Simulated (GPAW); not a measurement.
# HgTe (Coloradoite) (F-43m) in GPAW: further runs

Aim: see how the results for HgTe (Coloradoite) move with the level of theory and the settings. Levels: rSCAN, TPSS, RPBE+D4, RPBE+D3. Tasks: band structure, equation of state.

Program: GPAW 26.7.0. These are calculated values, not measurements. Logs are shortened: lines on timing, memory, paths and dates and some standing lists are left out, and cuts for length are marked. The log counts tension as positive stress, the text compression.

**Measured values to compare with.**

A printed reference work, monograph reports, for a bulk crystal of HgTe: bulk modulus 43 GPa.

The runs below are set against these values where they give the same quantity.

**1. The crystal as given**

It takes space group F-43m (No. 216, cubic). Conventional cell: a = 6.429 Å, b = 6.429 Å, c = 6.429 Å, α = 90.00°, β = 90.00°, γ = 90.00°. Around Hg (site symmetry -43m) lie 4 Te at 2.78 Å. Te (site symmetry -43m) is surrounded by 4 Hg at 2.78 Å.

**2. Band structure, rSCAN, spin-orbit coupling, no magnetisation**

Contents of run.py:

```python
import numpy as np
from ase.dft.bandgap import bandgap
from ase.io import write
from ase.spacegroup import crystal
from ase.units import GPa
from gpaw import GPAW, PW
from gpaw.spinorbit import soc_eigenstates

# Hg 4a
# Te 4c
atoms = crystal(['Hg', 'Te'],
                basis=[[0.0, 0.0, 0.0],
                       [0.25, 0.25, 0.25]],
                spacegroup=216, setting=1,  # F-43m
                cellpar=[6.429, 6.429, 6.429, 90.0, 90.0, 90.0],
                primitive_cell=True)

calc = GPAW(mode=PW(600),
            xc='MGGA_X_RSCAN+MGGA_C_RSCAN',
            kpts={'size': (6, 6, 6), 'gamma': True},
            occupations={'name': 'fermi-dirac', 'width': 0.05},
            nbands=18,
            convergence={'density': 1e-05, 'energy': 1e-05},
            maxiter=150,
            txt='gpaw.txt')
atoms.calc = calc
energy = atoms.get_potential_energy()
forces = atoms.get_forces()
stress = atoms.get_stress()
calc.write('gs.gpw')
write('result.traj', atoms)
print(f'Energy: {energy:.6f} eV')
print('Forces (eV/A):')
print(forces.round(4))
print('Stress (GPa):', (stress / GPa).round(3))
print('Fermi level:', round(calc.get_fermi_level(), 4), 'eV')
print(f'Gap: {bandgap(calc)[0]:.4f} eV, direct: {bandgap(calc, direct=True)[0]:.4f} eV')

path = atoms.cell.bandpath('GXWKGLUWLK,UX', npoints=100, eps=1e-4)
bs_calc = calc.fixed_density(kpts=path, symmetry='off', nbands=31,
                             convergence={'bands': 'CBM+6.0', 'eigenstates': 1e-6}, txt='bands.txt')
bs = bs_calc.band_structure()
bs.write('bs.json')
print(f'Gap on the path: {bandgap(bs_calc)[0]:.4f} eV')

soc = soc_eigenstates(bs_calc, theta=0, phi=0, ignore_xc_potential=True)
np.savetxt('soc_bands.dat', soc.eigenvalues(), fmt='%.4f')
mesh = soc_eigenstates('gs.gpw', theta=0, phi=0, ignore_xc_potential=True)
np.savetxt('soc_mesh.dat', mesh.eigenvalues(), fmt='%.4f')
print('Fermi level with spin-orbit coupling:', round(mesh.fermi_level, 4), 'eV')
```

Potentials or basis: GPAW PAW data sets (gpaw-data 1.2.1), pw.

Run with:

```console
OMP_NUM_THREADS=1 python run.py
```

gpaw.txt:

```text
__  _  _
 | _ |_)|_||  |
 |__||  | ||/\| - 26.7.0

Input parameters:
  mode=PW(ecut=600.0),
  convergence={'density': 1e-05, 'energy': 1e-05},
  kpts=MonkhorstPack(size=(6, 6, 6), gamma=True),
  maxiter=150,
  nbands=18,
  occupations=Occupations(name='fermi-dirac', width=0.05),
  xc=XC(name='MGGA_X_RSCAN+MGGA_C_RSCAN')

Diagonalizing LCAO Hamiltonian
Converting LCAO to pw mode

            Te

       Hg

Atoms  # Å, Bohr magnetons
|   | symbol |        x |        y |        z |    initial magnetic moments |
|---|--------|----------|----------|----------|-----------------------------|
| 0 |     Hg | 0.000000 | 0.000000 | 0.000000 | ( 0.0000,  0.0000,  0.0000) |
| 1 |     Te | 1.607250 | 1.607250 | 1.607250 | ( 0.0000,  0.0000,  0.0000) |

Unit cell  # Å
| periodic |        x |        y |        z |  lengths |    angles |
|----------|----------|----------|----------|----------|-----------|
|      yes | 0.000000 | 3.214500 | 3.214500 | 4.545989 | 60.000000 |
|      yes | 3.214500 | 0.000000 | 3.214500 | 4.545989 | 60.000000 |
|      yes | 3.214500 | 3.214500 | 0.000000 | 4.545989 | 60.000000 |

Number of symmetries: 24
Symmetry operations  # r_c * U_cc + t_c -> r_c
|    | kind |            matrix            |
|----|------|------------------------------|
|  0 |  E   |  1, 0, 0,  0, 1, 0,  0, 0, 1 |
|  1 |  σ   |  1, 0, 0,  0, 0, 1,  0, 1, 0 |
|  2 |  σ   |  1, 0,-1,  0, 1,-1,  0, 0,-1 |
|  3 |  C3  |  1, 0,-1,  0, 0,-1,  0, 1,-1 |
|  4 |  C3  |  1,-1, 0,  0,-1, 1,  0,-1, 0 |
|  5 |  σ   |  1,-1, 0,  0,-1, 0,  0,-1, 1 |
|  6 |  σ   |  0, 1, 0,  1, 0, 0,  0, 0, 1 |
|  7 |  C3  |  0, 1, 0,  0, 0, 1,  1, 0, 0 |
|  8 |  C2  |  0, 1,-1,  1, 0,-1,  0, 0,-1 |
|  9 |  S4  |  0, 1,-1,  0, 0,-1,  1, 0,-1 |
| 10 |  C3  |  0, 0, 1,  1, 0, 0,  0, 1, 0 |
| 11 |  σ   |  0, 0, 1,  0, 1, 0,  1, 0, 0 |
| 12 |  S4  |  0, 0,-1,  1, 0,-1,  0, 1,-1 |
| 13 |  C3  |  0, 0,-1,  0, 1,-1,  1, 0,-1 |
| 14 |  S4  |  0,-1, 1,  1,-1, 0,  0,-1, 0 |
| 15 |  C2  |  0,-1, 1,  0,-1, 0,  1,-1, 0 |
| 16 |  C3  |  0,-1, 0,  1,-1, 0,  0,-1, 1 |
| 17 |  S4  |  0,-1, 0,  0,-1, 1,  1,-1, 0 |
| 18 |  S4  | -1, 1, 0, -1, 0, 1, -1, 0, 0 |
| 19 |  C3  | -1, 1, 0, -1, 0, 0, -1, 0, 1 |
| 20 |  C3  | -1, 0, 1, -1, 1, 0, -1, 0, 0 |
| 21 |  S4  | -1, 0, 1, -1, 0, 0, -1, 1, 0 |
| 22 |  σ   | -1, 0, 0, -1, 1, 0, -1, 0, 1 |
| 23 |  C2  | -1, 0, 0, -1, 0, 1, -1, 1, 0 |

BZ-sampling:
  Number of BZ points: 216
  Number of IBZ points: 16

  Monkhorst-Pack size: [6, 6, 6]
  Monkhorst-Pack shift: [0.08333333333333333, 0.08333333333333333, 0.08333333333333333]

K-points  # in reciprocal-cell coordinates
|     |                                coordinates |     weight |
|-----|--------------------------------------------|------------|
|   0 | (  0.00000000,   0.00000000,   0.00000000) | 0.00462963 |
|   1 | (  0.16666667,   0.16666667,   0.00000000) | 0.02777778 |
|   2 | (  0.16666667,   0.16666667,   0.16666667) | 0.03703704 |
|   3 | (  0.33333333,   0.16666667,   0.16666667) | 0.05555556 |
|   4 | (  0.33333333,   0.33333333,  -0.33333333) | 0.05555556 |
|   5 | (  0.33333333,   0.33333333,   0.00000000) | 0.02777778 |
|   6 | (  0.33333333,   0.33333333,   0.16666667) | 0.11111111 |
|   7 | (  0.33333333,   0.33333333,   0.33333333) | 0.03703704 |
|   8 | (  0.50000000,   0.33333333,  -0.33333333) | 0.11111111 |
|   9 | (  0.50000000,   0.33333333,  -0.16666667) | 0.05555556 |
| ... |                                            |            |
|  15 | (  0.50000000,   0.50000000,   0.50000000) | 0.01851852 |

Plane wave coefficients: 2252
Cutoff: 600.0 eV

Spin-components: 1 (collinear spins)
Bands:           18
Projectors:      11
Spin-degeneracy: 2
Datatype:        complex128

Parallelization:
  kpt:    1
  domain: 1
  band:   1

Density:
  Valence electrons: 24.0
  Components: 1
  Grid points: [27 27 27]
  Charge: 0.0  # |e|

Potential:
  Grid points: [27 27 27]

species:
  Hg:
    name:    Mercury
    Z:       80.0
    valence: 18
    core:    62
    charge:  0.0  # [|e|]
    compensation charges:
      type: gauss
      rc: 0.41  # [Å]
      lmax: 2
    cutoffs:
      filter: 2.17  # [Å]
      core: 2.06  # [Å]
    projectors
    | kind |    occ | energy [eV] | rcut [Å] |
    |------|--------|-------------|----------|
    |   6s |  2.000 |      -6.783 |    1.307 |
    |   5p |  6.000 |     -66.572 |    1.291 |
    |   6p |  0.000 |      -1.056 |    1.291 |
    |   5d | 10.000 |      -9.891 |    1.302 |
    |    s |        |      20.429 |    1.307 |
    |    d |        |      17.320 |    1.302 |

    Using partial waves for Hg as LCAO basis

  Te:
    name:    Tellurium
    Z:       52.0
    valence: 6
    core:    46
    charge:  0.0  # [|e|]
    compensation charges:
      type: gauss
      rc: 0.36  # [Å]
      lmax: 2
    cutoffs:
      filter: 2.09  # [Å]
      core: 3.17  # [Å]
    projectors
    | kind |    occ | energy [eV] | rcut [Å] |
    |------|--------|-------------|----------|
    |   5s |  2.000 |     -15.089 |    1.180 |
    |   5p |  4.000 |      -5.955 |    1.196 |
    |    s |        |      12.123 |    1.180 |
    |    p |        |      21.256 |    1.196 |
    |    d |        |       0.000 |    1.238 |

    Using partial waves for Te as LCAO basis

Reference energy: -717946.462161  # eV

eigensolver:
  PPCG
  Converge bands: occupied
  niter=2

density mixing:
  MSR1-Mixer
  Pratt-step length: 0.05
  Maximum mixing coefficient: 0.75
  Old densities: 10
  SVD Regularization: 0.005
  Good broyden scale: 1.0
  Trust region scale: 1.0
  Backstep threshold: 4.0
  History deletion threshold: 6.0
  Fourier metric: weight=20.0, sigma=0.015

occupation numbers:
  Fermi-Dirac:
    width: 0.0500  # eV

poisson solver:
  ecut: 4800.0  # eV

xc functional:
  name: MGGA_X_RSCAN+MGGA_C_RSCAN with 2 nearest neighbor stencil

convergence criteria:
- Maximum integral of absolute [dens]ity change: 1e-05 electrons / valence electron
- Maximum [total energy] change in last 3 cyles: 1e-05 eV / valence electron
- Maximum integral of absolute [eigenst]ate change: 4e-08 eV^2 / valence electron
maximum number of iterations: 150

SCF iterations
|iter     | |      energy | eigst |  dens |
|---------|-|-------------|-------|-------|
|iter:   1| | -106.048984 | -0.02 |       |
|iter:   2| |  -99.149008 | -1.39 | -1.47 |
|iter:   3| |  -99.144474 | -2.29 | -1.49 |
|iter:   4| |  -99.178608 | -2.52 | -1.63 |
|iter:   5| |  -99.217738 | -2.73 | -1.79 |
|iter:   6| |  -99.235280 | -2.75 | -2.05 |
|iter:   7| |  -99.234620 | -4.47 | -2.40 |
|iter:   8| |  -99.233831 | -4.66 | -2.45 |
|iter:   9| |  -99.233512 | -4.73 | -2.58 |
|iter:  10| |  -99.233416 | -4.95 | -2.84 |
|iter:  11| |  -99.233416c| -5.76 | -3.51 |
|iter:  12| |  -99.233416c| -7.28 | -4.47 |
|iter:  13| |  -99.233416c| -7.67c| -5.06c|

Converged in 13 steps
Energy contributions relative to reference atoms: (reference = -717946.462161)

Energy contributions:
  Kinetic:          45.832138
  Coulomb:         -39.164367
  Zero:             -2.155252
  External:          0.000000
  Xc:             -103.745458
  Entropy:          -0.000956
  Spinorbit:         0.000000
  ----------------------------
  Free energy:     -99.233894
  Extrapolated:    -99.233416

dipole moment: (-26.769507, -26.769507, -26.769507)  # |e|*Ang

Fermi level: 4.463
Eigenvalues  # (at kpt = [0.000, 0.000, 0.000])
| band index |      eig [eV] | occ [0-2] |
|------------|---------------|-----------|
|          0 |       -60.864 |     2.000 |
|        ... |               |           |
|          5 |        -3.482 |     2.000 |
|          6 |        -3.482 |     2.000 |
|          7 |        -2.921 |     2.000 |
|          8 |        -2.921 |     2.000 |
|          9 |         4.207 |     1.988 |
|         10 |         4.426 |     1.349 |
|         11 |         4.426 |     1.349 |
|         12 |         4.426 |     1.349 |
|         13 |         9.006 |     0.000 |
|         14 |         9.006 |     0.000 |
|         15 |         9.006 |     0.000 |
|         16 |        11.324 |     0.000 |
|         17 |        14.626 |     0.000 |

No gap
No difference between direct/indirect transitions

Forces  # eV/Ang
|       x |       y |        z |
|---------|---------|----------|
| 0.00000 | 0.00000 |  0.00000 |  # Hg   0
| 0.00000 | 0.00000 | -0.00000 |  # Te   1

Stress tensor  # eV/Ang^3
|         x |         y |         z |
|-----------|-----------|-----------|
| -0.021531 | -0.000000 |  0.000000 |
| -0.000000 | -0.021531 |  0.000000 |
|  0.000000 |  0.000000 | -0.021531 |

# Writing to gs.gpw (mode='')
```

Wall time 3.6 min (1 thread of Arm Neoverse V2, shared host); peak memory 0.53 GiB.

Results:

* Free energy: -99.2339 eV
* Pressure: 3.4 GPa
* Band gap along the path: none (metal or under the smearing width)

Levels at the corners of the path, in eV from the Fermi level:
```
point  band 21  band 22  band 23  band 24  band 25  band 26  band 27  band 28
    Γ    -0.54    -0.54    -0.01    -0.01    -0.01    -0.01     3.39     3.40
    X    -2.81    -2.81    -2.65    -2.65     1.86     1.86     2.39     2.39
    W    -3.32    -3.09    -2.96    -2.92     3.00     3.45     4.51     4.57
    K    -3.42    -3.40    -2.31    -2.28     2.15     2.31     3.97     4.06
    Γ    -0.54    -0.54    -0.01    -0.01    -0.01    -0.01     3.39     3.40
    L    -1.66    -1.66    -1.04    -1.04     0.74     0.74     4.82     4.82
    U    -3.42    -3.40    -2.31    -2.28     2.15     2.31     3.97     4.06
    W    -3.32    -3.09    -2.96    -2.92     3.00     3.45     4.51     4.57
    L    -1.66    -1.66    -1.04    -1.04     0.74     0.74     4.82     4.82
    K    -3.42    -3.40    -2.31    -2.28     2.15     2.31     3.97     4.06
    U    -3.42    -3.40    -2.31    -2.28     2.15     2.31     3.97     4.06
    X    -2.81    -2.81    -2.65    -2.65     1.86     1.86     2.39     2.39
```

Caveat: spin-orbit coupling was added after a scalar SCF, so levels and gaps hold it while energy, forces, pressure and moments don't; this program's spin-orbit splittings come out too wide for heavy elements; the PAW data sets were made with another functional, which shifts forces and pressure a little.

**3. Equation of state, TPSS**

Contents of run.py:

```python
from ase.eos import EquationOfState
from ase.io import Trajectory, read
from ase.units import GPa
from gpaw import GPAW, PW

atoms = read('HgTe.xyz')

traj = Trajectory('eos.traj', 'w')
volumes, energies = [], []
for x in [0.94, 0.96, 0.98, 1.0, 1.02, 1.04, 1.06]:
    a = atoms.copy()
    a.set_cell(atoms.cell * x**(1 / 3), scale_atoms=True)
    calc = GPAW(mode=PW(600),
                xc='MGGA_X_TPSS+MGGA_C_TPSS',
                kpts={'size': (6, 6, 6), 'gamma': True},
                occupations={'name': 'fermi-dirac', 'width': 0.05},
                nbands=18,
                convergence={'density': 1e-05, 'energy': 1e-05},
                eigensolver='davidson',
                maxiter=150,
                txt=f'eos-{x:.2f}.txt')
    a.calc = calc
    energies.append(a.get_potential_energy(force_consistent=True))
    volumes.append(a.get_volume())
    p = -a.get_stress()[:3].mean() / GPa
    calc.write(f'eos-{x:.2f}.gpw')
    traj.write(a)
    print(f'{x:.2f} {volumes[-1]:10.4f} A^3 {energies[-1]:14.6f} eV {p:9.3f} GPa', flush=True)

v0, e0, B = EquationOfState(volumes, energies, eos='birchmurnaghan').fit()
print(f'V0 = {v0:.4f} A^3, E0 = {e0:.6f} eV, B0 = {B / GPa:.2f} GPa')
```

Contents of HgTe.xyz:

```xyz
2
Lattice="0.0000000000 3.2145000000 3.2145000000 3.2145000000 0.0000000000 3.2145000000 3.2145000000 3.2145000000 0.0000000000" Properties=species:S:1:pos:R:3 pbc="T T T"
Hg     0.0000000000      0.0000000000      0.0000000000
Te     4.8217500000      4.8217500000      4.8217500000
```

Potentials or basis: GPAW PAW data sets (gpaw-data 1.2.1), pw.

Run with:

```console
OMP_NUM_THREADS=1 python run.py
```

Wall time 6.7 min (1 thread of Arm Neoverse V2, shared host); peak memory 1.1 GiB.

Results (log left out):

| Property | Result |
| --- | --- |
| Equilibrium volume | 36.45 Å³/atom (rough: see the caveat) |
| Bulk modulus | 35 GPa (rough) |

Energy against volume, from the lowest point:
| volume (Å³/atom) | energy (meV/atom) |
| --- | --- |
| 31.223 | 106.67 |
| 31.887 | 76.51 |
| 32.551 | 52.07 |
| 33.215 | 32.71 |
| 33.880 | 17.90 |
| 34.544 | 7.13 |
| 35.208 | 0.00 |

Caveat: the minimum lies near or beyond the end of the volumes run; the PAW data sets were made with another functional, which shifts forces and pressure a little. Spin-orbit coupling is left out, which matters for the levels of Hg, Te.

(Continued in part 2 of 2.)
